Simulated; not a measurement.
# NbRh under changes of volume

One of the cells (15.383 Å³/atom); the others are scaled copies at fixed shape and fractional positions:

```
Rh Nb
1.0
     2.84200    0.00000    0.00000
     0.00000    2.84200    0.00000
     0.00000    0.00000    3.80900
Rh Nb
1 1
Direct
  0.50000 0.50000 0.50000
  0.00000 0.00000 0.00000
```

- Program: an electronic-structure code
- Functional: LDA
- Potentials or basis: built-in PAW
- Cutoff: 420 eV (not typed: the program's choice for these potentials)
- k mesh: 9 × 9 × 7
- Occupations: fermi-dirac, width 0.05 eV
- Spin: no spin polarisation

```csv
volume (Å³/atom),energy over the lowest point (meV/atom),pressure (GPa)
14.460,16.84,10.4
14.767,2.88,4.3
15.075,0.00,-1.1
15.383,7.03,-6.0
15.690,?,?
15.998,46.81,-14.3
16.306,77.77,-17.8
```

Question: What does the run at 15.690 Å³/atom give?

Answer: Energy over the lowest point 22.96 meV/atom; pressure -10.4 GPa.

Worked out: A Birch-Murnaghan fit of order 3 (a polynomial in V^(-2/3)) to the other rows has its minimum at 15.01 Å³/atom with B0 = V·E''(V) = 258 GPa and B' = 4.5 at fixed shape and positions, which overstates the stiffness. It gives 22.93 meV/atom at 15.690 Å³/atom, against the run's 22.96, and -dE/dV = -10.4 GPa, against -10.4.

Energies are extrapolated to zero smearing.

Caveats: the PAW data sets come from PBE, with cores solved anew for the run's functional, which leaves a small shift of forces and pressure.

Cost: 7 timed runs behind this (LDA single point; inputs of 2 atoms) took 1.2 to 1.8 s of wall time each (median 1.4 s), on 2 threads of AMD EPYC (Zen 3). Launch command: `dft run input.yaml --threads 2 --pin off --max-ram 5632MiB --backend cpu --events-out ev --progress --plain --runs-dir out`. The hosts were shared, so the times are rough. The program was a development build.
